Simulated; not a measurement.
# ZrS2 (P-3m1): further runs

Aim: see how the results for ZrS2 move with the level of theory and the settings. Levels: PBEsol, r2SCAN, PBE. Tasks: elastic constants, band structure.

Everything below comes from runs of the program. Logs are shortened: lines on timing, memory, paths and dates and some standing lists are left out, and cuts for length are marked.

**The experiment to reproduce.**

“Stress-Tuned Optical Transitions in Layered 1T-MX2 (M= Hf, Zr, Sn; X= S, Se) Crystals”, 2022, arxiv:2210.12074 quotes, for a bulk crystal of ZrS2: band gap 1.68 eV (indirect).

The runs below are set against these values where they give the same quantity.

## (1) Starting point

The structure is trigonal, space group P-3m1 (No. 164). The conventional cell has a = 3.691 Å, b = 3.691 Å, c = 6.041 Å, α = 90.00°, β = 90.00°, γ = 120.00°. Zr (site symmetry -3m) has 6 S at 2.57 Å as nearest neighbours. S (site symmetry 3m) has 3 Zr at 2.57 Å as nearest neighbours.

The cell is a database's computed one.

## (2) Elastic constants, PBEsol

input.yaml

```yaml
crystal:
  lattice:
    - [3.6913825498, 0.0, 0.0]
    - [-1.8456912749, 3.1968310632, 0.0]
    - [0.0, 0.0, 6.04107701]
  atoms:
    - { symbol: Zr, position: [0.0, 0.0, 0.0] }
    - { symbol: S, position: [0.3333333333, 0.6666666667, 0.23790997] }
    - { symbol: S, position: [0.6666666667, 0.3333333333, 0.76209003] }
hamiltonian:
  xc: pbesol
  pseudopotentials: { kind: paw }
kpoints:
  mp_grid: { grid: [7, 7, 4] }
scf:
  occupations: { method: fixed }
output:
  forces: true
  stress: true
elastic:
  mode: relaxed_ion
  stencil: two_point
```

Potentials or basis: built-in PAW.

On the command line:

```console
$ dft run input.yaml --threads 2 --pin off --max-ram 5120MiB --backend cpu --events-out ev --progress --plain --runs-dir out
```

What it wrote:

```text
Warning: RAYON_NUM_THREADS=2 ignored (pool sized by the plan → 2); use --threads N
Engine: dft, aarch64-unknown-linux-gnu
Pseudopotentials: kind: paw
Pseudopotential: Zr, paw, valence charge 12, recommended cutoff 420 eV (normal), Zr.paw
Pseudopotential: S, paw, valence charge 6, recommended cutoff 420 eV (normal), S.paw
Functional definition: PBEsol
  exchange = pbesol_x
  correlation = pbesol_c
Crystal: 3 atoms, lattice volume = 71.289 Å³
Basis set: ecut = 420 eV, 1389 PW (Γ), exchange–correlation on 50×50×90 points (8 copies of the dense FFT grid, shifted against one another)
Bands: 16, of which v1, the nominal top of the filled ones, is band 12 counted from 1 (11 counted from 0)
Symmetry: 12 space group operations
Space group: P-3m1 (ITA 164), of the structure as read, at distance tolerance 4.1e-5 Å
k-points: 28 of 196
Non-local potential: Zr, projectors of the file, l = 0: 3, l = 1: 2, l = 2: 2, l = 3: 2
Non-local potential: S, projectors of the file, l = 0: 2, l = 1: 2, l = 2: 2
PAW form: soft (Blöchl's): semilocal exchange-correlation on the pseudo side does not see the compensation charge
PAW frozen core: Zr, regenerated for the run's functional, and the local potential with it (the file was generated under x = pbe(κ = 0.804, μ = 0.2195149727645171), c = pbe(β = 0.06672455060314922))
PAW frozen core: S, regenerated for the run's functional, and the local potential with it (the file was generated under x = pbe(κ = 0.804, μ = 0.2195149727645171), c = pbe(β = 0.06672455060314922))
PAW one-centre angular grid: Zr, 590 points (default); XC on 64 Gauss nodes
PAW one-centre angular grid: S, 110 points (default); XC on 64 Gauss nodes
Initial density: superposition of atomic densities (neutral atoms: chi_scale 0, normalization atom), corrected by the library's trained network
Initial wavefunctions: pseudopotential atomic-orbital guess
Functional: x = pbesol(κ = 0.804, μ = 0.12345679012345678), c = pbesol(β = 0.046)
SCF iter   1: F=—  HF=-5903.135348 eV  |F-HF|=—  |Δ(HF+E_count)|=         —  Δρ=5.11e-3  dr2=4.19e-2  ethr=1.77e-3  ⟨swp⟩=4.7  Hψ=2191  notcnv=0  defer=42
preconditioner: auto → Resta (q_TF=auto, 2.276 Å⁻¹)  ε∞=6.3  [insulator: Δε(μ)=0.929 eV  Ē_g=7.631 eV  n_scr=22 (ndim 8)  ℏωp=17.6 eV  f_vac=0.029  ε∞_Penn≈6.3]
SCF iter   2: F=—  HF=-5903.127328 eV  |F-HF|=—  |Δ(HF+E_count)|=   8.02e-3  Δρ=1.60e-3  dr2=1.78e-3  ethr=1.74e-4  ⟨swp⟩=2.0  Hψ=721  notcnv=0  defer=55
SCF iter   3: F=—  HF=-5903.127244 eV  |F-HF|=—  |Δ(HF+E_count)|=   8.42e-5  Δρ=8.23e-4  dr2=4.92e-4  ethr=7.40e-6  ⟨swp⟩=3.0  Hψ=706  notcnv=0  defer=56
SCF iter   4: F=—  HF=-5903.127288 eV  |F-HF|=—  |Δ(HF+E_count)|=   4.44e-5  Δρ=1.24e-4  dr2=1.08e-5  ethr=2.05e-6  ⟨swp⟩=2.3  Hψ=728  notcnv=0  defer=56
SCF iter   5: F=—  HF=-5903.127299 eV  |F-HF|=—  |Δ(HF+E_count)|=   1.00e-5  Δρ=3.12e-5  dr2=9.41e-7  ethr=4.51e-8  ⟨swp⟩=2.0  Hψ=631  notcnv=0
SCF iter   6: F=—  HF=-5903.127300 eV  |F-HF|=—  |Δ(HF+E_count)|=   1.11e-6  Δρ=6.84e-6  dr2=6.56e-8  ethr=3.92e-9  ⟨swp⟩=2.0  Hψ=646  notcnv=0
SCF iter   7: F=—  HF=-5903.127300 eV  |F-HF|=—  |Δ(HF+E_count)|=   8.38e-8  Δρ=1.37e-6  dr2=2.36e-9  ethr=2.73e-10  ⟨swp⟩=2.0  Hψ=636  notcnv=0
SCF iter   8: F=—  HF=-5903.127300 eV  |F-HF|=—  |Δ(HF+E_count)|=   4.77e-9  Δρ=3.48e-7  dr2=1.95e-10  ethr=9.83e-12  ⟨swp⟩=2.0  Hψ=653  notcnv=0
[... 381 lines left out ...]
--- Stress (GPa, compression-positive) ---
       -2.460959       0.000000      -0.000000
        0.000000      -2.460959       0.000000
        0.000000       0.000000      -0.370390
  P = ⅓ Tr σ = -1.7641 GPa (-17.641 kbar)
--- Band table (eV; the first three rows and the last of 28) ---
  k-point 0: bands = ["-42.4972", "-20.5954", "-20.4453", "-20.4453", "-6.2461", "-4.8020", "2.0962", "3.5097", "3.5097", "6.2601", "6.2601", "6.2911", "7.8786", "7.8786", "8.7805", "11.4230"]
  k-point 1: bands = ["-42.4972", "-20.5955", "-20.4453", "-20.4453", "-6.1661", "-4.9331", "2.4561", "3.5223", "3.5223", "5.5587", "6.2132", "6.2132", "7.8657", "7.8657", "8.9844", "11.5620"]
  k-point 2: bands = ["-42.4972", "-20.5957", "-20.4453", "-20.4453", "-6.0678", "-5.0806", "2.9804", "3.5352", "3.5352", "4.7641", "6.1671", "6.1671", "7.8526", "7.8526", "9.0897", "11.7098"]
  k-point 27: bands = ["-42.4777", "-20.6481", "-20.5811", "-20.5345", "-5.0632", "-4.9366", "2.6840", "2.8714", "3.6160", "4.2414", "4.6070", "4.9191", "8.5017", "9.0348", "9.5516", "11.4019"]
--- Elastic constants: 3 strain directions × 2 members + reference (group order 12) ---
  dense FFT box of the reference and of every strained cell: 25×25×45
  strains applied: 11, 33, 23; error gains: componentwise 1.00 (the most a stress slope's error grows in a printed constant), spectral 1.41 (1 for all six strains in a standard setting)
  reference relaxed by the batch: 4 steps; max|allowed force component| 1.55e-1 eV/Å at the deck's positions, 7.22e-6 at the last accepted step, 7.15e-6 by the solve of record
  largest displacement 1.4e-2 Å; the constants are those of the deck's cell at these positions:
  atoms:
    - { symbol: Zr, position: [-2.717378920150477e-37, 0.0, 0.0] }
    - { symbol: S, position: [0.3333333333333333, 0.6666666666666666, 0.23551185217711684] }
    - { symbol: S, position: [0.6666666666666666, 0.3333333333333333, 0.7644881478228831] }
  C = ∂σ_k/∂η_j (tension-positive GPa; Voigt order 11 22 33 23 13 12):
       117.087     18.329     -2.357     -0.510      0.000      0.000
        18.329    117.087     -2.357      0.510      0.000      0.000
        -0.274     -0.274      7.169     -0.000      0.000      0.000
        -0.503      0.503      0.000      4.092      0.000      0.000
         0.000      0.000      0.000      0.000      4.092     -0.503
         0.000      0.000      0.000      0.000     -0.510     49.379
  reference stress σ⁰ (GPa):      2.461      2.461      0.370     -0.000      0.000     -0.000
  C* (energy form; C + prestress term) asymmetry max|C*_kj − C*_jk| = 8.042e-3 GPa — a small one proves nothing (zero by symmetry where the batch's group is 432, −43m or m−3m); a large one is finite-difference/SCF noise where every solve meets its electron count
  moduli (Voigt/Reuss/Hill, GPa): K = 30.30/6.24/18.27   G = 26.56/6.96/16.76   E = 38.51   ν = 0.149
  mechanically stable: yes (min eigenvalue of sym C = 4.09 GPa)
  strain η (Voigt 11):  stress-route row diagonal C_11 = 117.09 GPa, energy-path curvature d²(F+E_count+ΔE)/dδ²/Ω₀ = 117.04 GPa
         δ    σ_11 (GPa)             F (eV)   n_scf  n_hpsi   n_pw
    -2.000e-3       2.2254       -5903.1316322       7   15034   1410   relax 4 steps, max|allowed force component| 1.12e-5 eV/Å
     2.000e-3       2.6937       -5903.1272477       8   15714   1410   relax 3 steps, max|allowed force component| 9.19e-7 eV/Å
  strain η (Voigt 33):  stress-route row diagonal C_33 = 7.17 GPa, energy-path curvature d²(F+E_count+ΔE)/dδ²/Ω₀ = 7.14 GPa
         δ    σ_33 (GPa)             F (eV)   n_scf  n_hpsi   n_pw
    -2.000e-3       0.3555       -5903.1298675       9    7879   1406   relax 3 steps, max|allowed force component| 3.53e-8 eV/Å
     2.000e-3       0.3842       -5903.1292064       8    8046   1414   relax 3 steps, max|allowed force component| 1.10e-7 eV/Å
  strain η (Voigt 23):  stress-route row diagonal C_44 = 4.09 GPa, energy-path curvature d²(F+E_count+ΔE)/dδ²/Ω₀ = 3.37 GPa
         δ    σ_23 (GPa)             F (eV)   n_scf  n_hpsi   n_pw
    -2.000e-3      -0.0082       -5903.1295400       9   16883   1410   relax 4 steps, max|allowed force component| 2.75e-6 eV/Å
     2.000e-3       0.0082       -5903.1295403       8   15685   1410   relax 3 steps, max|allowed force component| 3.92e-7 eV/Å
```

Run time: 34 s. Hardware: 2 threads of Arm Neoverse V2, shared host; peak memory 0.38 GiB.

Results:

| Property | Result |
| --- | --- |
| Free energy | -5903.1295 eV |
| Pressure | -1.8 GPa |
| Band gap on the k mesh | 1.05 eV, indirect (least direct gap 1.59 eV) |
| Voigt bulk modulus | 30 GPa |

Elastic tensor in Voigt notation (GPa, in the Cartesian axes of the cell as first typed):
```
117  18  -2  -1   0   0
 18 117  -2   1   0   0
  0   0   7   0   0   0
  0   0   0   4   0   0
  0   0   0   0   4   0
  0   0   0   0  -1  49
```

Caveat: odd divisions of the mesh miss points on the zone boundary, where band edges often lie, so the gap on the mesh can be too wide; this functional lacks dispersion, which binds the layers, so the pressure and a relaxed spacing across them are unreliable; the PAW data sets come from PBE, with cores solved anew for the run's functional, which leaves a small shift of forces and pressure.

## (3) Band structure, r2SCAN, spin-orbit coupling, no magnetisation

input.yaml

```yaml
crystal:
  lattice:
    - [3.6913825498, 0.0, 0.0]
    - [-1.8456912749, 3.1968310632, 0.0]
    - [0.0, 0.0, 6.04107701]
  atoms:
    - { symbol: Zr, position: [0.0, 0.0, 0.0] }
    - { symbol: S, position: [0.3333333333, 0.6666666667, 0.23790997] }
    - { symbol: S, position: [0.6666666667, 0.3333333333, 0.76209003] }
hamiltonian:
  xc: r2scan
  pseudopotentials: { kind: paw_fr }
magnetization:
  noncollinear: true
  spin_orbit: true
kpoints:
  mp_grid: { grid: [8, 8, 5] }
  band_path:
    path:
      - [[0.0, 0.0, 0.0], [0.5, 0.0, 0.0], [0.3333333333, 0.3333333333, 0.0], [0.0, 0.0, 0.0], [0.0, 0.0, 0.5], [0.5, 0.0, 0.5], [0.3333333333, 0.3333333333, 0.5], [0.0, 0.0, 0.5]]
      - [[0.5, 0.0, 0.5], [0.5, 0.0, 0.0]]
      - [[0.3333333333, 0.3333333333, 0.0], [0.3333333333, 0.3333333333, 0.5]]
    npoints: 14
scf:
  occupations: { method: fermi_dirac, width: 0.05 }
  n_extra_bands: 7
output:
  forces: true
  stress: true
  eigenvalues: true
  fatbands: true
  write_density: true
  write_potential: true
  elf: true
  volumetric_format: npy
```

Potentials or basis: built-in PAW.

On the command line:

```console
$ dft run input.yaml --threads 2 --pin off --max-ram 5120MiB --backend cpu --events-out ev --progress --plain --runs-dir out
```

Run time: 65 s. Hardware: 2 threads of Arm Neoverse V2, shared host; peak memory 0.77 GiB.

Results (log left out):

```yaml
Free_energy: -6006.4341 eV
Pressure: 0.0 GPa
Largest_force: 0.019 eV/Å
Band_gap_on_the_k_mesh: 1.36 eV, indirect (least direct gap 1.93 eV)
Band_gap_along_the_path: 1.33 eV, indirect (least direct gap 1.93 eV)
```

Forces on the atoms (eV/Å):
```
Zr   0.000  0.000  0.000
S    0.000  0.000 -0.019
S    0.000  0.000  0.019
```

Stress tensor (GPa, compression positive):
```
-0.03  0.00  0.00
 0.00 -0.03  0.00
 0.00  0.00  0.06
```

Levels at the corners of the path, in eV from the valence-band top:
```csv
point,band 22,band 23,band 24,band 25,band 26,band 27
Γ,-0.08,-0.04,-0.04,1.89,1.89,1.90
M,-1.71,-1.23,-1.23,1.50,1.50,3.60
K,-2.02,-1.48,-1.48,2.54,2.54,3.50
Γ,-0.08,-0.04,-0.04,1.89,1.89,1.90
A,-0.26,-0.18,-0.18,1.87,1.87,1.87
L,-1.05,-0.81,-0.81,1.33,1.33,3.59
H,-1.81,-1.80,-1.80,2.64,2.64,3.26
A,-0.26,-0.18,-0.18,1.87,1.87,1.87
L,-1.05,-0.81,-0.81,1.33,1.33,3.59
M,-1.71,-1.23,-1.23,1.50,1.50,3.60
K,-2.02,-1.48,-1.48,2.54,2.54,3.50
H,-1.81,-1.80,-1.80,2.64,2.64,3.26
```

Caveat: the PAW data sets come from PBE, with cores solved anew for the run's functional, which leaves a small shift of forces and pressure.

## (4) Band structure, PBE

input.yaml, as its differences from that of step 3:

```diff
@@ -10,7 +10,4 @@
 hamiltonian:
-  xc: r2scan
-  pseudopotentials: { kind: paw_fr }
-magnetization:
-  noncollinear: true
-  spin_orbit: true
+  xc: pbe
+  pseudopotentials: { kind: paw, source: jth }
 kpoints:
@@ -30,3 +27,3 @@
   eigenvalues: true
-  fatbands: true
+  fatbands: false
   write_density: true
```

Potentials or basis: JTH PAW.

On the command line:

```console
$ dft run input.yaml --threads 2 --pin off --max-ram 5120MiB --backend cpu --events-out ev --progress --plain --runs-dir out
```

It took 9.5 s on 2 threads of Arm Neoverse V2, shared host; peak memory 0.6 GiB.

The run converged. Its results:

```yaml
Free_energy: -5988.3527 eV
Pressure: 0.4 GPa
Largest_force: 0.033 eV/Å
Band_gap_on_the_k_mesh: 1.05 eV, indirect (least direct gap 1.64 eV)
Band_gap_along_the_path: 1.03 eV, indirect (least direct gap 1.64 eV)
```

Forces in eV/Å, atoms in the order of the input:
```
Zr   0.000  0.000  0.000
S    0.000  0.000  0.033
S    0.000  0.000 -0.033
```

Stress tensor (GPa, compression positive):
```
0.09 0.00 0.00
0.00 0.09 0.00
0.00 0.00 1.12
```

Levels at the corners of the path, in eV from the valence-band top:
```csv
point,band 10,band 11,band 12,band 13,band 14,band 15
Γ,-0.09,-0.09,-0.05,1.59,1.59,2.43
M,-2.35,-1.65,-1.17,1.19,3.24,3.51
K,-1.97,-1.97,-1.42,2.20,3.18,3.18
Γ,-0.09,-0.09,-0.05,1.59,1.59,2.43
A,-1.57,-0.19,-0.19,1.56,1.56,2.74
L,-2.20,-0.97,-0.79,1.03,3.24,3.50
H,-1.85,-1.75,-1.75,2.30,2.93,2.93
A,-1.57,-0.19,-0.19,1.56,1.56,2.74
L,-2.20,-0.97,-0.79,1.03,3.24,3.50
M,-2.35,-1.65,-1.17,1.19,3.24,3.51
K,-1.97,-1.97,-1.42,2.20,3.18,3.18
H,-1.85,-1.75,-1.75,2.30,2.93,2.93
```

Caveat: this functional lacks dispersion, which binds the layers, so the pressure and a relaxed spacing across them are unreliable.

## (5) Overview

```tsv
task	level	potentials or basis	spin	k mesh	cutoff (eV)	smearing	atoms under strain	points for each segment of the path	gap on the mesh (eV)	pressure (GPa)	largest force (eV/Å)
elastic constants	PBEsol	built-in PAW	off	7 × 7 × 4	420	fixed	relaxed	-	1.05	-1.8	-
band structure	r2SCAN	built-in PAW	SOC, no magnetisation	8 × 8 × 5	500	fermi-dirac 0.05 eV	-	14	1.36	0.0	0.02
band structure	PBE	JTH PAW	off	8 × 8 × 5	990	fermi-dirac 0.05 eV	-	14	1.05	0.4	0.03
```

Alike in all rows: cell as given.

Caveats: this functional lacks dispersion, which binds the layers, so the pressure and a relaxed spacing across them are unreliable (some runs); the PAW data sets come from PBE, with cores solved anew for the run's functional, which leaves a small shift of forces and pressure (some runs); odd divisions of the mesh miss points on the zone boundary, where band edges often lie, so the gap on the mesh can be too wide (some runs).

Total energies depend on the potentials used, so only differences within one code and one set of settings carry meaning.

## (6) Comparison with measurements

Step 2. The gap isn't set beside the measured one, since this odd mesh misses points on the zone boundary.

Step 3. A measured gap of ZrS2 is 1.68 eV (indirect; quoted in “Stress-Tuned Optical Transitions in Layered 1T-MX2 (M= Hf, Zr, Sn; X= S, Se) Crystals”, 2022, arxiv:2210.12074); the calculated 1.33 eV misses it by -0.35 eV. The value is that of r2SCAN, without temperature or zero-point motion. The cell is a database's relaxed one, not the measured one, which moves gaps too.

Step 4. Measured gap of ZrS2: 1.68 eV (indirect; quoted in “Stress-Tuned Optical Transitions in Layered 1T-MX2 (M= Hf, Zr, Sn; X= S, Se) Crystals”, 2022, arxiv:2210.12074). This calculation gives 1.03 eV (-0.65 eV). Spin-orbit coupling on Zr is left out. The value is that of PBE, without temperature or zero-point motion. Semilocal functionals fall short of measured gaps as a rule. The cell is a database's relaxed one, not the measured one, which moves gaps too.
